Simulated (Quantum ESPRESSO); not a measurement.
Crystal: KNbO3.

```
CELL_PARAMETERS angstrom
3.99600 0.00000 0.00000
0.00000 3.99600 0.00000
0.00000 0.00000 4.06300
ATOMIC_POSITIONS crystal
Nb 0.50000 0.50000 0.50000
K 0.00000 0.00000 0.01800
O 0.00000 0.50000 0.54000
O 0.50000 0.00000 0.54000
O 0.50000 0.50000 0.04400
```

Measurements of this composition are mostly on another form, of space group No. 38.

| Item | Value |
| --- | --- |
| Program | Quantum ESPRESSO 7.5 |
| Task | phonons |
| Functional | PBE |
| Potentials or basis | JTH 2.0 PBE |
| Cutoff | 490 eV |
| Density cutoff | 2939 eV |
| k mesh | 4 × 4 × 4, shifted |
| Occupations | fermi-dirac, width 0.05 eV |
| Spin | no spin polarisation |
| Mixing beta | 0.5 |
| Most SCF iterations | 120 |
| SCF threshold | 1e-09 Ry |

The first run showed a gap, so the response started from a second, tighter run with fixed occupations.

Question: Which optical modes does the crystal have at the zone centre, and which show in infrared and Raman spectra?

Answer: The optical modes are 4E + 3A1 + B1. Infrared active: 4E + 3A1. Raman active: 4E + 3A1 + B1.

Optical modes at Γ, degenerate ones joined, polar ones without the macroscopic field:
| cm⁻¹ | components | symmetry | active in | IR intensity, summed ((D/Å)²/amu) |
| --- | --- | --- | --- | --- |
| 115i | 2 | E | IR and Raman | 155.93 |
| 179 | 1 | A1 | IR and Raman | 1.08 |
| 183 | 2 | E | IR and Raman | 5.69 |
| 261 | 1 | B1 | Raman | 0.00 |
| 276 | 2 | E | IR and Raman | 1.30 |
| 295 | 1 | A1 | IR and Raman | 25.05 |
| 479 | 2 | E | IR and Raman | 36.15 |
| 584 | 1 | A1 | IR and Raman | 29.48 |

Caveat: some modes are imaginary.

Time and hardware: the PBE phonon run behind this took 16 min of wall time on one thread of Arm Neoverse V1. The host was shared with other jobs.
